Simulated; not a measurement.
Crystal: B5W2.

```
CELL_PARAMETERS angstrom
1.50550 0.86920 6.97667
-1.50550 0.86920 6.97667
0.00000 -1.73840 6.97667
ATOMIC_POSITIONS crystal
W 0.92500 0.92500 0.92500
W 0.07500 0.07500 0.07500
B 0.50000 0.50000 0.50000
B 0.66700 0.66700 0.66700
B 0.33300 0.33300 0.33300
B 0.81400 0.81400 0.81400
B 0.18600 0.18600 0.18600
```

```yaml
Program: an electronic-structure code
Task: relaxation of the atoms
Functional: PBE
Potentials_or_basis: built-in PAW
Cutoff: "420 eV (not typed: the program's choice for these potentials)"
k_mesh: 7 × 7 × 7
Occupations: fermi-dirac, width 0.05 eV
Spin: no spin polarisation
```

At the start: volume 7.83 Å³/atom.

**Question.** Where does the relaxation end?

**Answer.** Over 5 steps the energy falls by 4.9 meV/atom; space group R-3m (No. 166, to 0.05 Å).

Step by step:
```tsv
step	energy change (eV)	largest force (eV/Å)
1	0.0000	0.4837
2	-0.0269	0.2497
3	-0.0344	0.0119
4	-0.0344	0.0119
5	-0.0345	0.0013
```

Final structure:
```cif
data_structure
_symmetry_space_group_name_H-M 'P 1'
_symmetry_Int_Tables_number 1
_cell_length_a 7.1900
_cell_length_b 7.1900
_cell_length_c 7.1900
_cell_angle_alpha 24.173
_cell_angle_beta 24.173
_cell_angle_gamma 24.173
_cell_volume 54.78
loop_
_atom_site_label
_atom_site_type_symbol
_atom_site_fract_x
_atom_site_fract_y
_atom_site_fract_z
_atom_site_occupancy
W1 W 0.92382 0.92382 0.92382 1
W2 W 0.07618 0.07618 0.07618 1
B1 B 0.50000 0.50000 0.50000 1
B2 B 0.66891 0.66891 0.66891 1
B3 B 0.33109 0.33109 0.33109 1
B4 B 0.81470 0.81470 0.81470 1
B5 B 0.18530 0.18530 0.18530 1
```

Caveat: the thresholds are loose for stress.

Timing: the PBE relaxation behind this (7 atoms in its input) took 6 s (wall time) on 4 threads of Arm Neoverse V1, with a peak memory of 0.41 GiB. Launch command: `dft run input.yaml --threads 4 --pin off --max-ram 11264MiB --backend cpu --events-out ev --progress --plain --runs-dir out`. The host was shared, so the time is rough. The program was a development build.
